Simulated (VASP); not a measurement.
# ZrO2 (Fm-3m) in VASP: further runs

Aim: see how the results for ZrO2 move with the level of theory and the settings. Levels: PBEsol, RPBE. Tasks: relaxation of cell and atoms.

Everything below comes from runs of VASP 6.6.1. Logs are shortened: lines on timing, memory, paths and dates and some standing lists are left out, and cuts for length are marked.

**1. Starting point**

Symmetry: Fm-3m, No. 225, cubic system. Conventional cell: a = 5.090 Å, b = 5.090 Å, c = 5.090 Å, α = 90.00°, β = 90.00°, γ = 90.00°. Around Zr (site symmetry m-3m) lie 8 O at 2.20 Å. Around O (site symmetry -43m) lie 4 Zr at 2.20 Å.

Measurements of this composition are mostly on another form, of space group No. 14.

**2. Relaxation of cell and atoms, PBEsol**

INCAR reads:

```
PREC = Accurate
ENCUT = 480
EDIFF = 1E-7
ISMEAR = 0
SIGMA = 0.02
LREAL = F
LASPH = T
NELM = 80
ALGO = Normal
ISIF = 3
LWAVE = F
LCHARG = F
GGA = PS
IBRION = 2
NSW = 90
EDIFFG = -0.005
```

KPOINTS reads:

```
regular mesh
0
Gamma
  8 8 8
```

POSCAR reads:

```
ZrO2
1.0
    0.0000000000      2.5450727100      2.5450727100
    2.5450727100      0.0000000000      2.5450727100
    2.5450727100      2.5450727100      0.0000000000
Zr O
1 2
Direct
    0.0000000000      0.0000000000      0.0000000000
    0.2500000000      0.2500000000      0.2500000000
    0.7500000000      0.7500000000      0.7500000000
```

Potentials or basis: VASP PAW PBE potentials, release 64 (Zr_sv, O_s).

Started as:

```bash
$ cat potpaw_PBE.64/Zr_sv/POTCAR potpaw_PBE.64/O_s/POTCAR > POTCAR
$ mpirun -np 1 vasp_std > vasp.out
```

OUTCAR:

```text
PREC = Accurate
   ENCUT = 480
   EDIFF = 1E-7
   ISMEAR = 0
   LREAL = F
   LASPH = T
   NELM = 80
   ISIF = 3
   GGA = PS
   IBRION = 2
   NSW = 90
   EDIFFG = -0.005

 ion  position               nearest neighbor table
   1  0.000  0.000  0.000-   3 2.20   3 2.20   3 2.20   2 2.20   3 2.20   2 2.20   2 2.20   2 2.20

   2  0.250  0.250  0.250-   1 2.20   1 2.20   1 2.20   1 2.20
   3  0.750  0.750  0.750-   1 2.20   1 2.20   1 2.20   1 2.20

  LATTYP: Found a face centered cubic cell.
 ALAT       =     5.0901454200

  Lattice vectors:

 A1 = (   0.0000000000,   2.5450727100,   2.5450727100)
 A2 = (   2.5450727100,   0.0000000000,   2.5450727100)
 A3 = (   2.5450727100,   2.5450727100,   0.0000000000)

Analysis of symmetry for initial positions (statically):
=====================================================================
 Subroutine PRICEL returns:
 Original cell was already a primitive cell.

 Routine SETGRP: Setting up the symmetry group for a
 face centered cubic supercell.

 Subroutine GETGRP returns: Found 48 space group operations
 (whereof 48 operations were pure point group operations)
 out of a pool of 48 trial point group operations.

The static configuration has the point symmetry O_h .

Analysis of symmetry for dynamics (positions and initial velocities):
=====================================================================
 Subroutine PRICEL returns:
 Original cell was already a primitive cell.

 Routine SETGRP: Setting up the symmetry group for a
 face centered cubic supercell.

 Subroutine GETGRP returns: Found 48 space group operations
 (whereof 48 operations were pure point group operations)
 out of a pool of 48 trial point group operations.

The dynamic configuration has the point symmetry O_h .

 Subroutine INISYM returns: Found 48 space group operations
 (whereof 48 operations are pure point group operations),
 and found     1 'primitive' translations

----------------------------------------------------------------------------------------

                                     Primitive cell

  volume of cell :      32.9709

  direct lattice vectors                    reciprocal lattice vectors
     0.000000000  2.545072710  2.545072710    -0.196458041  0.196458041  0.196458041
     2.545072710  0.000000000  2.545072710     0.196458041 -0.196458041  0.196458041
     2.545072710  2.545072710  0.000000000     0.196458041  0.196458041 -0.196458041

  length of vectors
     3.599276344  3.599276344  3.599276344     0.340275309  0.340275309  0.340275309

  position of ions in fractional coordinates (direct lattice)
     0.000000000  0.000000000  0.000000000
     0.250000000  0.250000000  0.250000000
     0.750000000  0.750000000  0.750000000

  ion indices of the primitive-cell ions
   primitive index   ion index
                 1           1
                 2           2
                 3           3

----------------------------------------------------------------------------------------

 KPOINTS: regular mesh

Automatic generation of k-mesh.
 Grid dimensions read from file:
 generate k-points for:    8    8    8

 Generating k-lattice:

  Cartesian coordinates                     Fractional coordinates (reciprocal lattice)
    -0.024557255  0.024557255  0.024557255     0.125000000  0.000000000  0.000000000
     0.024557255 -0.024557255  0.024557255     0.000000000  0.125000000  0.000000000
     0.024557255  0.024557255 -0.024557255     0.000000000  0.000000000  0.125000000

  Length of vectors
     0.042534414  0.042534414  0.042534414

  Shift w.r.t. Gamma in fractional coordinates (k-lattice)
     0.000000000  0.000000000  0.000000000

 Subroutine IBZKPT returns following result:
 ===========================================

 Found     29 irreducible k-points:

 Following reciprocal coordinates:
            Coordinates               Weight
  0.000000  0.000000  0.000000      1.000000
  0.125000  0.000000  0.000000      8.000000
  0.250000  0.000000  0.000000      8.000000
  0.375000  0.000000  0.000000      8.000000
  0.500000  0.000000  0.000000      4.000000
  0.125000  0.125000  0.000000      6.000000
[... 16 lines left out ...]
  0.500000  0.250000  0.125000     48.000000
 -0.375000  0.250000  0.125000     24.000000
 [... further k-points ...]
   k-points           NKPTS =     29   k-points in BZ     NKDIM =     29   number of bands    NBANDS=     16
   number of dos      NEDOS =    301   number of ions     NIONS =      3
   total plane-waves  NPLWV =  21952
   dimension x,y,z NGX =    28 NGY =   28 NGZ =   28
   dimension x,y,z NGXF=    56 NGYF=   56 NGZF=   56
   ions per type =               1   2
   NGX,Y,Z   is equivalent  to a cutoff of  12.93, 12.93, 12.93 a.u.
   NGXF,Y,Z  is equivalent  to a cutoff of  25.87, 25.87, 25.87 a.u.
 SYSTEM =  unknown system
   PREC   = accura    normal or accurate (medium, high low for compatibility)
   ISTART =      0    job   : 0-new  1-cont  2-samecut
   ICHARG =      2    charge: 1-file 2-atom 10-const
   ISPIN  =      1    spin polarized calculation?
   LNONCOLLINEAR =      F non collinear calculations
   LSORBIT =      F    spin-orbit coupling
   LASPH  =      T    aspherical Exc in radial PAW
   ENCUT  =  480.0 eV  35.28 Ry    5.94 a.u.   6.43  6.43  6.43*2*pi/ulx,y,z
   NELM   =     80;   NELMIN=  2; NELMDL= -5     # of ELM steps
   EDIFF  = 0.1E-06   stopping-criterion for ELM
   LREAL  =      F    real-space projection
   EDIFFG = -.5E-02   stopping-criterion for IOM
   NSW    =     90    number of steps for IOM
   IBRION =      2    ionic relax: 0-MD 1-quasi-New 2-CG
   NFREE  =      1    steps in history (QN), initial steepest desc. (CG)
   ISIF   =      3    stress and relaxation
   ISYM   =      2    0-nonsym 1-usesym 2-fastsym
   POTIM  = 0.5000    time-step for ionic-motion
   TEBEG  =    0.0;   TEEND  =   0.0 temperature during run
   PSTRESS=    0.0 pullay stress
   NELECT =      24.0000    total number of electrons
   NUPDOWN=      -1.0000    fix difference up-down
   EMIN   =  10.00;   EMAX   =-10.00  energy-range for DOS
   EFERMI =   0.00;   METHOD = LEGACY
   ISMEAR =     0;   SIGMA  =   0.02  broadening in eV -4-tet -1-fermi 0-gaus
   EFERMI_NEDOS =   21; number of points for ismear=-14 and -15
   IALGO  =     38    algorithm
   IMIX   =      4    mixing-type and parameters
     AMIX     =   0.40;   BMIX     =  1.00
     AMIX_MAG =   1.60;   BMIX_MAG =  1.00
  volume/ion in A,a.u.               =      10.99        74.17
  Fermi-wavevector in a.u.,A,eV,Ry     =   1.472657  2.782919 29.507224  2.168720
  Thomas-Fermi vector in A             =   2.587645
   LORBIT       =      0    0 simple, 1 ext, 2 COOP (PROOUT), +10 PAW based schemes
   GGA     = PS    functional components
   LHFCALC =     F    Hartree Fock is set to
   AEXX    =    0.0000 exact exchange contribution
   IVDW    =     0    specifies the selected vdW correction
   LEPSILON=     F    determine dielectric tensor
   LRPA    =     F    only Hartree local field effects (RPA)
 conjugate gradient relaxation of ions
 non-spin polarized calculation
 Gauss-broadening in eV      SIGMA  =   0.02
  energy-cutoff  :      480.00
  volume of cell :       32.97
 maximum number of plane-waves:       817
 NGX is ok and might be reduce to    28
   NGX = 13   NGY = 13   NGZ = 13

--------------------------------------- Ionic step        1  -------------------------------------------

 number of electron      23.9999998 magnetization

 Free energy of the ion-electron system (eV)
  ---------------------------------------------------
  ext. energy  EPLUGINS =         0.00000000
  ---------------------------------------------------
  free energy    TOTEN  =       -29.91917575 eV

  energy without entropy =      -29.91917575  energy(sigma->0) =      -29.91917575

------------------------ aborting loop because EDIFF is reached ----------------------------------------

  FORCE on cell =-STRESS in cart. coord.  units (eV):
  Direction    XX          YY          ZZ          XY          YZ          ZX
  --------------------------------------------------------------------------------------
  -------------------------------------------------------------------------------------
  Total       -0.6961093     -0.6961093     -0.6961093      0.0000000      0.0000000     -0.0000000
  in kB      -33.8265315    -33.8265315    -33.8265315      0.0000000      0.0000000     -0.0000000
  external PRESSURE =     -33.8265315 kB  Pullay stress =       0.0000000 kB
[... 59 lines left out ...]
  energy  without entropy=      -29.9131899021  energy(sigma->0) =      -29.91318990

--------------------------------------- Ionic step        3  -------------------------------------------

 number of electron      23.9999998 magnetization

 Free energy of the ion-electron system (eV)
  ---------------------------------------------------
  ext. energy  EPLUGINS =         0.00000000
  ---------------------------------------------------
  free energy    TOTEN  =       -29.92393116 eV

  energy without entropy =      -29.92393116  energy(sigma->0) =      -29.92393116

 E-fermi :   7.8309     XC(G=0): -12.1346

 val. band max:        7.5856333227   @ k =   0.5000   0.5000   0.0000
 cond. band min:      10.9080447060   @ k =   0.0000   0.0000   0.0000
 fundamental gap:      3.3224113833
 Fermi energy:         7.8309410592

 k-point     1 :       0.0000    0.0000    0.0000
  band No.  band energies     occupation
      1     -40.3033      2.00000
      2     -18.1662      2.00000
      3     -18.1662      2.00000
      4     -18.1662      2.00000
      5     -10.6121      2.00000
      6      -7.9489      2.00000
[... 8 lines left out ...]
     15      14.0598      0.00000
     16      17.1504      0.00000
[... 420 lines left out ...]
  band No.  band energies     occupation
      1     -40.2432      2.00000
      2     -18.8089      2.00000
      3     -18.4668      2.00000
      4     -18.2858      2.00000
      5      -9.1993      2.00000
      6      -8.5368      2.00000
[... 8 lines left out ...]
     15      13.8517      0.00000
     16      15.0331      0.00000

 [... further k-points ...]
[... 5 lines left out ...]
  --------------------------------------------------------------------------------------
  -------------------------------------------------------------------------------------
  Total       -0.0036853     -0.0036853     -0.0036853      0.0000000     -0.0000000     -0.0000000
  in kB       -0.1815185     -0.1815185     -0.1815185      0.0000000     -0.0000000     -0.0000000
  external PRESSURE =      -0.1815185 kB  Pullay stress =       0.0000000 kB
[... 18 lines left out ...]
  FREE ENERGIE OF THE ION-ELECTRON SYSTEM (eV)
  ---------------------------------------------------
  free  energy   TOTEN  =       -29.9239311647 eV

  energy  without entropy=      -29.9239311647  energy(sigma->0) =      -29.92393116

 reached required accuracy - stopping structural energy minimisation
```

It took 22 s on 1 thread of Intel Xeon 6975P-C (Granite Rapids), shared host; peak memory 0.16 GiB.

Results:

```yaml
Free_energy: -29.9239 eV
Relaxed_volume: 10.84 Å³/atom
Relaxed_cell: a = 3.583 Å, b = 3.583 Å, c = 3.583 Å, α = 60.00°, β = 60.00°, γ = 60.00°
Space_group_after_relaxing_to_0.05_Å: Fm-3m (No. 225)
Energy_gained_by_relaxing: 1.6 meV/atom
Ionic_steps: 3
Pressure_after_relaxing: 0.0 GPa
Band_gap_on_the_k_mesh: 3.32 eV, indirect (least direct gap 3.76 eV)
```

Step by step:
| step | energy change (eV) | largest force (eV/Å) | pressure (GPa) | volume (Å³) |
| --- | --- | --- | --- | --- |
| 1 | 0.0000 | 0.0000 | -3.38 | 32.97 |
| 2 | 0.0060 | 0.0000 | 5.39 | 31.88 |
| 3 | -0.0048 | 0.0000 | -0.02 | 32.53 |

Final structure:
```xyz
3
Lattice="0.0000 2.5336 2.5336 2.5336 0.0000 2.5336 2.5336 2.5336 0.0000" Properties=species:S:1:pos:R:3 pbc="T T T"
Zr    0.0000    0.0000    0.0000
O     1.2668    1.2668    1.2668
O     3.8004    3.8004    3.8004
```

Caveat: the PAW data sets were made with another functional, which shifts forces and pressure a little.

**3. Relaxation of cell and atoms, RPBE**

Changes to INCAR since step 2:

```diff
@@ -1,3 +1,3 @@
 PREC = Accurate
-ENCUT = 480
+ENCUT = 600
 EDIFF = 1E-7
@@ -12,3 +12,3 @@
 LCHARG = F
-GGA = PS
+GGA = RP
 IBRION = 2
```

KPOINTS is that of step 2.

POSCAR is that of step 2.

Potentials or basis: VASP PAW PBE potentials, release 64 (Zr_sv, O).

Started as:

```bash
$ cat potpaw_PBE.64/Zr_sv/POTCAR potpaw_PBE.64/O/POTCAR > POTCAR
$ mpirun -np 1 vasp_std > vasp.out
```

Run time: 45 s. Hardware: 1 thread of Intel Xeon 6975P-C (Granite Rapids), shared host; peak memory 0.18 GiB.

Results (log left out):

```yaml
Free_energy: -27.2255 eV
Relaxed_volume: 11.38 Å³/atom
Relaxed_cell: a = 3.641 Å, b = 3.641 Å, c = 3.641 Å, α = 60.00°, β = 60.00°, γ = 60.00°
Space_group_after_relaxing_to_0.05_Å: Fm-3m (No. 225)
Energy_gained_by_relaxing: 9.9 meV/atom
Ionic_steps: 7
Pressure_after_relaxing: 0.1 GPa
Band_gap_on_the_k_mesh: 3.30 eV, indirect (least direct gap 3.75 eV)
```

The path:
```tsv
step	energy change (eV)	largest force (eV/Å)	pressure (GPa)	volume (Å³)
1	0.0000	0.0000	8.37	32.97
2	0.0205	0.0000	-9.41	35.79
3	-0.0297	0.0000	-0.08	34.16
4	-0.0297	0.0000	0.07	34.13
5	-0.0297	0.0000	0.08	34.13
6	-0.0297	0.0000	0.08	34.14
7	-0.0297	0.0000	0.07	34.14
```

Final structure:
```
CELL_PARAMETERS angstrom
0.00000 2.57468 2.57468
2.57468 0.00000 2.57468
2.57468 2.57468 0.00000
ATOMIC_POSITIONS crystal
Zr 0.00000 0.00000 0.00000
O 0.25000 0.25000 0.25000
O 0.75000 0.75000 0.75000
```

Levels at points of the mesh, in eV from the valence-band top:
```csv
k point,band 8,band 9,band 10,band 11,band 12,band 13,band 14,band 15,band 16
"(0.00, 0.00, 0.00)",-5.02,-5.02,-0.51,-0.51,-0.51,3.30,3.30,6.51,8.93
"(0.50, 0.00, 0.00)",-4.03,-2.44,-2.42,-1.61,-1.61,3.90,3.90,5.75,8.09
"(0.50, 0.50, 0.00)",-3.07,-3.07,-1.46,-1.46,0.00,3.75,4.58,5.51,6.97
```

Caveat: the PAW data sets were made with another functional, which shifts forces and pressure a little. As with any semilocal functional, this RPBE gap is likely too small.
